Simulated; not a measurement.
# NaFeO2 (R-3m): band structure with r2SCAN

Aim: the band structure of NaFeO2 with r2SCAN.

Everything below comes from runs of the program. Logs are shortened: lines on timing, memory, paths and dates and some standing lists are left out, and cuts for length are marked.

## 1. Starting point

Symmetry: R-3m, No. 166, trigonal system. The conventional cell has a = 3.018 Å, b = 3.018 Å, c = 16.011 Å, α = 90.00°, β = 90.00°, γ = 120.00°. Fe (site symmetry -3m) has 6 O at 2.06 Å as nearest neighbours. Around Na (site symmetry -3m) lie 6 O at 2.35 Å. Around O (site symmetry 3m) lie 3 Fe at 2.06 Å and 3 Na at 2.35 Å.

The cell is a database's computed one.

## 2. Band structure, r2SCAN, collinear spin, ferromagnetic start

The input, input.yaml:

```yaml
crystal:
  lattice:
    - [1.5090029946, 0.8712232851, 5.337054717]
    - [-1.5090029946, 0.8712232851, 5.337054717]
    - [0.0, -1.7424465703, 5.337054717]
  atoms:
    - { symbol: Fe, position: [0.5, 0.5, 0.5], spin: 3.0 }
    - { symbol: Na, position: [0.0, 0.0, 0.0] }
    - { symbol: O, position: [0.23486116, 0.23486116, 0.23486116] }
    - { symbol: O, position: [0.76513884, 0.76513884, 0.76513884] }
hamiltonian:
  xc: r2scan
  pseudopotentials: { kind: paw }
magnetization:
  spin_polarized: true
kpoints:
  mp_grid: { grid: [10, 10, 10] }
  band_path:
    path:
      - [[0.0, 0.0, 0.0], [0.5, 0.0, 0.0], [0.5, 0.1844316326, -0.1844316326]]
      - [[0.8155683674, 0.5, 0.1844316326], [0.5, 0.5, 0.5], [0.0, 0.0, 0.0], [0.3422158163, 0.0, -0.3422158163]]
      - [[0.6577841837, 0.3422158163, 0.0], [0.5, 0.5, 0.0], [0.6577841837, 0.6577841837, 0.1844316326], [0.5, 0.5, 0.5]]
      - [[0.5, 0.0, 0.0], [0.8155683674, 0.3422158163, 0.3422158163]]
    npoints: 14
scf:
  occupations: { method: fermi_dirac, width: 0.05 }
  n_extra_bands: 10
output:
  forces: true
  stress: true
  eigenvalues: true
  fatbands: true
  write_density: true
  write_potential: true
  elf: true
  volumetric_format: npy
```

Potentials or basis: built-in PAW.

The run is started by

```bash
dft run input.yaml --threads 2 --pin off --max-ram 5632MiB --backend cpu --events-out ev --progress --plain --runs-dir out
```

The program printed:

```text
Warning: RAYON_NUM_THREADS=2 ignored (pool sized by the plan → 2); use --threads N
basis.fft_grid_basis auto: the FFT boxes are laid along the combinations [[1, -1, 0], [0, 1, 0], [0, -1, 1]] of the cell's own vectors, 3.018, 5.614 and 3.018 Å long. The dense box has 24×45×24 points. Along the cell's own vectors, as sized, it would have 45×45×45, 3.52 times as many. Of the 12 symmetry operations that the crystal satisfies within crystal.symmetry.tolerance (time reversal apart; of a slab, those that keep its plane) the dense box along the cell's own vectors carries 12, and the one as laid loses 8 of those. basis.fft_grid_basis: typed keeps the cell's own vectors: state it where this run's energies or levels are differenced outside the engine with another run's, or held beside a run that keeps those vectors. Those combinations have planes normal to reciprocal vector 3, as the cell's own vectors have. Each planar average written beside output.write_density, output.write_potential has a row for each plane of the box: 24. The volumetric files lie along those combinations, not along the cell's own vectors: a cube or XSF file states them, and fields.json those of NumPy files.
scf.n_extra_bands = 10 over 19 filled bands (N_el = 37.0): the run solves 29 bands
Engine: dft, x86_64-unknown-linux-gnu
Pseudopotentials: kind: paw
Pseudopotential: Fe, paw, valence charge 16, recommended cutoff 500 eV (meta_gga), Fe.paw
Pseudopotential: Na, paw, valence charge 9, recommended cutoff 500 eV (meta_gga), Na.paw
Pseudopotential: O, paw, valence charge 6, recommended cutoff 500 eV (meta_gga), O.paw
Functional definition: r2SCAN
  parameter k0 = 0.174
  parameter k1 = 0.065
  parameter a1 = 4.9479
  exchange = r2scan_x(k0 = k0, k1 = k1, a1 = a1)
  correlation = r2scan_c
Crystal: 4 atoms, lattice volume = 42.099 Å³
Basis set: ecut = 500 eV, 1087 PW (Γ), FFT grids on a1−a2, a2, −a2+a3, exchange–correlation on 96×180×96 points (64 copies of the dense FFT grid, shifted against one another)
Bands: 29, of which v1, the nominal top of the filled ones, is band 19 counted from 1 (18 counted from 0)
Symmetry: 12 space group operations
Space group: R-3m (ITA 166), of the structure as read, at distance tolerance 3.5e-5 Å
Magnetic group: BNS 166.97 (UNI 1327), of the structure as read, at distance tolerance 3.5e-5 Å
k-points: 116 of 1000
Non-local potential: Fe, projectors of the file, l = 0: 3, l = 1: 2, l = 2: 3, l = 3: 1
Non-local potential: Na, projectors of the file, l = 0: 3, l = 1: 2, l = 2: 1
Non-local potential: O, projectors of the file, l = 0: 2, l = 1: 2, l = 2: 1
PAW form: soft (Blöchl's): semilocal exchange-correlation on the pseudo side does not see the compensation charge
PAW frozen core: Fe, regenerated for the run's functional (the file was generated under x = pbe(κ = 0.804, μ = 0.2195149727645171), c = pbe(β = 0.06672455060314922))
PAW frozen core: Na, regenerated for the run's functional (the file was generated under x = pbe(κ = 0.804, μ = 0.2195149727645171), c = pbe(β = 0.06672455060314922))
PAW frozen core: O, regenerated for the run's functional (the file was generated under x = pbe(κ = 0.804, μ = 0.2195149727645171), c = pbe(β = 0.06672455060314922))
PAW one-centre angular grid: Fe, 590 points (default); XC on 160 Gauss nodes
PAW one-centre angular grid: Na, 302 points (default); XC on 339 of its mesh's 2595 points in the sphere
PAW one-centre angular grid: O, 302 points (default); XC on 160 Gauss nodes
Initial density: superposition of atomic densities (chi_scale 0.1, normalization cell, long waves kept (reshape's long-wave potential 0.11 eV rms))
Starting moments: Σ|m| = 3 μB on 1 of 4 sites
Initial wavefunctions: pseudopotential atomic-orbital guess
Functional: x = r2scan, c = r2scan; τ floored in thin density (d = 2e-4 eV/Å³)
SCF iter   1: F=—  HF=-7112.704989 eV  |F-HF|=—  |Δ(HF+E_count)|=         —  Δρ=9.19e-2 (↑9.19e-2 ↓5.47e-2)  dr2=3.03e0  dr2_τ=1.39e-2  dr2_m=1.20e0  M=3.726 μB ∫|m|=3.726 μB  β_m=1.00  ethr=3.10e-3  ⟨swp⟩=5.3  Hψ=28145  notcnv=0  defer=17
Mixer restart at iter 1: flushing history
preconditioner: auto → Kerker (q_TF=auto, 2.670 Å⁻¹)  [metal: Δε(μ)=0.009 eV  Ē_g=21.112 eV  σ=0.050 eV  W_gap=0.04  n_scr=16 (ndim 8)  ℏωp=29.7 eV  f_vac=0.000  D(μ)=4.77/eV (n_scr^D=60)]
[... 11 lines left out ...]
SCF iter  11: F=—  HF=-7113.424081 eV  |F-HF|=—  |Δ(HF+E_count)|=   8.76e-4  Δρ=1.06e-3 (↑9.68e-4 ↓1.06e-3)  dr2=9.47e-4  dr2_τ=2.26e-5  dr2_m=1.38e-5  M=5.000 μB ∫|m|=5.017 μB  β_m=1.00  ethr=8.21e-6  ⟨swp⟩=2.2  Hψ=10792  notcnv=0  defer=929  κ⁻¹=7.7e-4(r=5)
SCF iter  12: F=—  HF=-7113.425735 eV  |F-HF|=—  |Δ(HF+E_count)|=   1.65e-3  Δρ=3.55e-4 (↑3.55e-4 ↓3.24e-4)  dr2=1.12e-4  dr2_τ=2.68e-6  dr2_m=3.37e-6  M=5.000 μB ∫|m|=5.017 μB  β_m=1.00  ethr=2.56e-6  ⟨swp⟩=2.1  Hψ=10709  notcnv=0  defer=984  κ⁻¹=3.0e-4(r=6)
SCF iter  13: F=—  HF=-7113.426233 eV  |F-HF|=—  |Δ(HF+E_count)|=   4.98e-4  Δρ=3.60e-4 (↑2.36e-4 ↓3.60e-4)  dr2=9.84e-5  dr2_τ=1.89e-6  dr2_m=3.74e-6  M=5.000 μB ∫|m|=5.017 μB  β_m=1.00  ethr=3.03e-7  ⟨swp⟩=2.0  Hψ=10986  notcnv=0  defer=987  κ⁻¹=1.1e-4(r=7)
SCF iter  14: F=—  HF=-7113.426400 eV  |F-HF|=—  |Δ(HF+E_count)|=   1.66e-4  Δρ=1.85e-4 (↑1.63e-4 ↓1.85e-4)  dr2=2.67e-5  dr2_τ=7.58e-7  dr2_m=4.17e-7  M=5.000 μB ∫|m|=5.017 μB  β_m=1.00  ethr=2.66e-7  ⟨swp⟩=1.5  Hψ=7278  notcnv=0  defer=990  κ⁻¹=1.0e-4(r=8)
SCF iter  15: F=—  HF=-7113.426609 eV  |F-HF|=—  |Δ(HF+E_count)|=   2.09e-4  Δρ=6.87e-5 (↑6.87e-5 ↓6.55e-5)  dr2=4.02e-6  dr2_τ=9.12e-8  dr2_m=6.13e-8  M=5.000 μB ∫|m|=5.017 μB  β_m=1.00  ethr=7.22e-8  ⟨swp⟩=2.0  Hψ=11020  notcnv=0  defer=993  κ⁻¹=3.4e-5(r=8)
SCF iter  16: F=—  HF=-7113.426614 eV  |F-HF|=—  |Δ(HF+E_count)|=   5.47e-6  Δρ=6.95e-5 (↑6.19e-5 ↓6.95e-5)  dr2=4.05e-6  dr2_τ=7.87e-8  dr2_m=4.08e-8  M=5.000 μB ∫|m|=5.017 μB  β_m=1.00  ethr=1.09e-8  ⟨swp⟩=1.5  Hψ=8074  notcnv=0  defer=993  κ⁻¹=5.0e-6(r=8)
SCF iter  17: F=—  HF=-7113.426619 eV  |F-HF|=—  |Δ(HF+E_count)|=   5.33e-6  Δρ=2.21e-5 (↑2.21e-5 ↓2.12e-5)  dr2=5.33e-7  dr2_τ=1.22e-8  dr2_m=2.65e-8  M=5.000 μB ∫|m|=5.017 μB  β_m=1.00  ethr=1.09e-8  ⟨swp⟩=2.0  Hψ=10894  notcnv=0  defer=993  κ⁻¹=1.9e-6(r=8)
SCF iter  18: F=—  HF=-7113.426618 eV  |F-HF|=—  |Δ(HF+E_count)|=   1.02e-6  Δρ=1.09e-5 (↑1.09e-5 ↓1.08e-5)  dr2=8.27e-8  dr2_τ=3.06e-9  dr2_m=1.53e-9  M=5.000 μB ∫|m|=5.017 μB  β_m=1.00  ethr=1.44e-9  ⟨swp⟩=2.0  Hψ=10718  notcnv=0  defer=993  κ⁻¹=7.6e-6(r=8)
SCF iter  19: F=—  HF=-7113.426619 eV  |F-HF|=—  |Δ(HF+E_count)|=   7.39e-7  Δρ=8.81e-6 (↑6.57e-6 ↓8.81e-6)  dr2=5.94e-8  dr2_τ=1.64e-9  dr2_m=2.47e-9  M=5.000 μB ∫|m|=5.017 μB  β_m=1.00  ethr=2.24e-10  ⟨swp⟩=2.0  Hψ=11011  notcnv=0  defer=993  κ⁻¹=9.0e-6(r=8)
SCF iter  20: F=—  HF=-7113.426620 eV  |F-HF|=—  |Δ(HF+E_count)|=   5.53e-7  Δρ=3.68e-6 (↑3.53e-6 ↓3.68e-6)  dr2=1.43e-8  dr2_τ=2.50e-10  dr2_m=2.27e-10  M=5.000 μB ∫|m|=5.017 μB  β_m=1.00  ethr=1.60e-10  ⟨swp⟩=2.0  Hψ=11020  notcnv=0  defer=993  κ⁻¹=3.6e-5(r=8)
SCF iter  21: F=-7113.426620 eV  HF=-7113.426620 eV  |F-HF|=7.70e-9  |Δ(HF+E_count)|=   3.29e-8  Δρ=2.53e-6 (↑2.39e-6 ↓2.53e-6)  dr2=8.10e-9  dr2_τ=1.21e-10  dr2_m=3.61e-10  M=5.000 μB ∫|m|=5.017 μB  ethr=3.88e-11  ⟨swp⟩=10.2  Hψ=42816  notcnv=0
SCF 1 converged in 21 iterations: F = -7113.426620 eV  dr2 = 8.10e-9
this state was not tested for a lower state beside it, because the mixer in use, unlike msr1, does not test its closes by its own steps (another_mixer; see scf.mixing.algorithm and scf.lower_state_search)
NSCF: frozen V_eff on 130 k-points
SCF converged after 21 iterations
Magnetization: 5.0000 μB (21.0000 up, 16.0000 down)
Absolute magnetization: 5.0172 μB (∫|ρ↑−ρ↓|, with the PAW one-centre terms)
Spin contamination: 0.0072 ħ² per cell (⟨S²⟩ above its minimum at these occupations)
Per-site moments (μB) at R_I (Å): [(3.956494663059276, 0.848217481533292), (0.006568529840232502, 0.969327456083251), (0.36360985207556445, 0.8482174815332924), (0.363609852075564, 0.848217481533292)]
Free energy (F): -7113.426620 eV
Harris-Foulkes:  -7113.426620 eV  (|F-HF|=7.70e-9)
Internal energy: -7113.426615 eV  (E = F + TS)
E sigma→0 (E₀):  -7113.426617 eV
Entropy (-TS):   -0.000005 eV (-0.001 meV/atom)
Fermi energy:    9.401122 eV
--- Per-component energies (eV) ---
  E_band       = -566.563851
  E_kinetic    = 808.988498
  E_local      = -4496.200421  (includes V_loc(G=0)·N_el)
  E_nonlocal   = 440.812616
  E_hartree    = 1763.568950
  E_xc         = -295.178456
  E_vxc        = -431.366906  (∫ρ·V_xc dr)
  E_paw        = -1966.541923  (= ΣΔE_a)
  E_vpaw       = -445.842306  (= ΣTr[D̂ρ^β])
  E_aug_tail   = 0.002218  (compensation charges beyond the density's cutoff)
  E_vtau       = 29.901006  (kinetic-family band-sum trace: ∫τ·v_τ [+ j·A + Jᵃ·Aᵃ] dr)
  E_ewald      = -3368.498473
  E_core_change = -0.379624  (= ΣΔE_core)
  E_smearing   = -0.000005  (= −TS)
  E_closure    = 0.000000  (closes the sum)
  Σ components = -7113.426620   (vs F -7113.426620, Δ=0.00e0)
--- Forces (eV/Å), atoms counted from 1 ---
  atom   1  Fe     0.00000000     0.00000000    -0.00000000
  atom   2  Na     0.00000000     0.00000000     0.00000000
  atom   3  O      0.00000000     0.00000000    -0.04289627
  atom   4  O      0.00000000    -0.00000000     0.04289627
  max |Σ_I F_I| component: 6.94e-18 eV/Å
--- Stress (GPa, compression-positive) ---
        0.350919       0.000000       0.000000
        0.000000       0.350919       0.000000
        0.000000       0.000000       0.317188
  P = ⅓ Tr σ = 0.3397 GPa (3.397 kbar)
--- Band table (eV; the first three rows and the last of 232) ---
  k-point 0 ↑: bands = ["-85.8381", "-50.4874", "-50.4224", "-50.4224", "-43.4699", "-13.9912", "-13.8280", "-13.8280", "-10.8933", "-9.5439", "2.0909", "2.7289", "2.7289", "4.2794", "4.2794", "5.8014", "6.8893", "7.0771", "7.0771", "8.8985", "8.8985", "12.8608", "16.7281", "19.0478", "25.6224", "25.6224", "26.7652", "26.9675", "27.3391"]
  k-point 1 ↑: bands = ["-85.8378", "-50.4869", "-50.4262", "-50.4234", "-43.4680", "-13.9795", "-13.8559", "-13.8326", "-10.7963", "-9.5520", "2.2229", "2.7031", "2.7933", "4.1801", "4.2180", "5.6992", "6.7952", "6.9626", "7.0617", "8.5897", "8.8451", "13.3716", "17.1615", "19.1321", "24.5418", "25.0522", "25.8298", "26.9299", "27.4140"]
  k-point 2 ↑: bands = ["-85.8369", "-50.4854", "-50.4361", "-50.4258", "-43.4628", "-13.9499", "-13.9240", "-13.8446", "-10.5399", "-9.5701", "2.4900", "2.7624", "2.9451", "3.8057", "4.1156", "5.4075", "6.4425", "6.9371", "6.9551", "7.9844", "8.7553", "14.5649", "18.0762", "19.4003", "22.8004", "23.3803", "26.2673", "26.7982", "27.6167"]
  k-point 115 ↓: bands = ["-79.4282", "-44.1448", "-44.0736", "-44.0736", "-43.4644", "-13.9874", "-13.8217", "-13.8217", "-9.9699", "-9.0253", "4.3648", "5.5076", "5.5076", "6.4134", "7.8430", "7.8430", "10.1211", "10.1211", "10.7939", "12.5496", "12.5496", "15.7803", "16.1370", "19.3513", "25.4343", "26.3901", "26.3901", "29.7145", "29.7145"]
```

Wall time 42 s (2 threads of Intel Xeon Platinum 8259CL at 2.50GHz (Skylake/Cascade Lake), shared host); peak memory 0.73 GiB.

Results:

```yaml
Free_energy: -7113.4266 eV
Pressure: 0.3 GPa
Band_gap_on_the_k_mesh: 0.87 eV, indirect (least direct gap 1.03 eV)
Band_gap_along_the_path: 0.87 eV, indirect (least direct gap 1.03 eV)
Net_moment: 5.00 μB per cell
Absolute_moment: 5.02 μB per cell
Site_moments: Fe +3.96; Na +0.01; O +0.36 μB
```

Levels at the corners of the path, in eV from the valence-band top:
Spin up:
```
point  band 19  band 20  band 21  band 22  band 23  band 24
    Γ    -1.88    -0.06    -0.06     3.90     7.77    10.09
    L    -3.05    -0.77    -0.18     9.27     9.36    10.47
   B1    -2.87    -0.77    -0.71     9.70    10.21    11.28
    B    -2.87    -0.77    -0.71     9.70    10.21    11.28
    Z    -1.95     0.00     0.00     5.90     6.30     9.84
    Γ    -1.88    -0.06    -0.06     3.90     7.77    10.09
    X    -2.95    -0.77    -0.72     9.79    10.17    11.40
    Q    -2.95    -0.77    -0.72     9.79    10.17    11.40
    F    -2.89    -0.53    -0.16     7.76     9.87    10.27
   P1    -2.88    -0.63    -0.17     8.02     9.82    10.33
    Z    -1.95     0.00     0.00     5.90     6.30     9.84
    L    -3.05    -0.77    -0.18     9.27     9.36    10.47
    P    -2.88    -0.63    -0.17     8.02     9.82    10.33
```
Spin down:
```csv
point,band 13,band 14,band 15,band 16,band 17,band 18,band 19,band 20
Γ,-3.48,-1.26,-1.04,-1.04,1.16,1.16,1.80,3.54
L,-3.20,-3.18,-2.46,-2.29,1.00,1.85,2.01,3.23
B1,-4.18,-3.07,-2.77,-2.60,1.41,1.95,1.96,3.16
B,-4.18,-3.07,-2.77,-2.60,1.41,1.95,1.96,3.16
Z,-3.45,-2.54,-1.11,-1.11,1.16,1.16,1.84,3.59
Γ,-3.48,-1.26,-1.04,-1.04,1.16,1.16,1.80,3.54
X,-4.32,-3.03,-2.77,-2.66,1.42,1.96,1.96,3.16
Q,-4.32,-3.03,-2.77,-2.66,1.42,1.96,1.96,3.16
F,-3.20,-2.89,-2.30,-2.15,0.87,1.85,2.01,3.37
P1,-3.20,-2.96,-2.29,-2.19,0.90,1.85,2.00,3.30
Z,-3.45,-2.54,-1.11,-1.11,1.16,1.16,1.84,3.59
L,-3.20,-3.18,-2.46,-2.29,1.00,1.85,2.01,3.23
P,-3.20,-2.96,-2.29,-2.19,0.90,1.85,2.00,3.30
```

Caveat: the magnetic or orbital state may not be the lowest; a cell with one magnetic atom can't hold antiferromagnetic order, which such compounds often take; the PAW data sets come from PBE, with cores solved anew for the run's functional, which leaves a small shift of forces and pressure. r2SCAN opens gaps a little over a GGA but as a rule still falls short of measured ones.
